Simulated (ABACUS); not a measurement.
Runs of ABACUS 3.10.1 on PbS (Galena). The structure is cubic, space group Fm-3m (No. 225). Conventional cell: a = 5.931 Å, b = 5.931 Å, c = 5.931 Å, α = 90.00°, β = 90.00°, γ = 90.00°. Pb (site symmetry m-3m) has 6 S at 2.97 Å as nearest neighbours. Around S (site symmetry m-3m) lie 6 Pb at 2.97 Å. 

| task | level | potentials or basis | cell | k mesh | cutoff (eV) | max steps of the relaxation | force threshold | optimiser | stress threshold | SCF threshold on the density | gap on the mesh (eV) | pressure (GPa) | relaxed volume (Å³/atom) |
| --- | --- | --- | --- | --- | --- | --- | --- | --- | --- | --- | --- | --- | --- |
| relaxation of cell and atoms | RPBE | SG15 ONCV 1.2 PBE, plane waves | relaxed | 6 × 6 × 6 | 857 | 60 | 0.01 eV/Å | cg | 1 kbar | 1e-08 | 0.74 | 0.0 | (a) |
| single point | MS2 | SG15 ONCV 1.2 PBE, plane waves | as given | 5 × 5 × 5 | 993 | - | - | - | - | 1e-08 | - | 36.8 | - |
| relaxation of cell and atoms | WC | GBRV ultrasoft 1.5 PBEsol, plane waves | relaxed | 6 × 6 × 6 | 544 | - | 0.03 eV/Å | ASE FIRE | - | 1e-08 | (c) | 0.1 | 25.57 |
| single point | PBE | PseudoDojo NC SR 0.4.1 PBE standard, DZP LCAO (the cutoffs set its grid) | as given | 8 × 8 × 8 | 1361 | - | - | - | - | 1e-07 | 0.58 | 3.3 | - |
| relaxation of cell and atoms | SCAN | SG15 ONCV 1.2 PBE, plane waves | relaxed | 5 × 5 × 5 | 993 | - | 0.03 eV/Å | ASE BFGS | - | 1e-08 | - | 0.0 | (b) |
| single point | RPBE | SG15 ONCV 1.2 PBE, plane waves | as given | 6 × 6 × 6 | 857 | - | - | - | - | 1e-08 | 0.49 | 4.2 | - |
| relaxation of cell and atoms | PBEsol | PseudoDojo NC SR 0.4.1 PBE standard, DZP LCAO (the cutoffs set its grid) | relaxed | 7 × 7 × 7 | 1361 | - | 0.01 eV/Å | ASE BFGS | - | 1e-07 | - | 0.0 | 26.21 |

Alike in all rows: no spin polarisation; smearing fermi-dirac 0.05 eV.

**Question.** Estimate the missing entries.

**Answer.** (a) 28.12; (b) 25.94; (c) 0.18.

Caveats: the potentials were made for another functional, which shifts forces and pressure (some runs); spin-orbit coupling is left out, which as a rule narrows the gap of such compounds by several tenths of an eV (some runs); the atomic orbitals were generated for these runs and aren't a published set (some runs); the basis of atomic orbitals isn't converged, which shifts pressures, moduli and gaps (some runs); the pressure on the cell as given is tens of GPa (some runs).

A k mesh can miss the band edges, and the runs leave out spin-orbit coupling on Pb.

Not every run made on this cell is shown here.

Wall time of the runs with 2 atoms in the input: RPBE band structure, 7.5 s; PBE single point, 9.7 s; MS2 band structure, 11 s; RPBE cell relaxation, 12 s; PBEsol cell relaxation, 14 s; SCAN cell relaxation, 49 s; WC cell relaxation, 99 s. They ran on 4 MPI ranks of various AMD EPYC and Intel Xeon processors. The times give a sense of scale, and aren't a controlled comparison. The hosts were shared with other jobs.
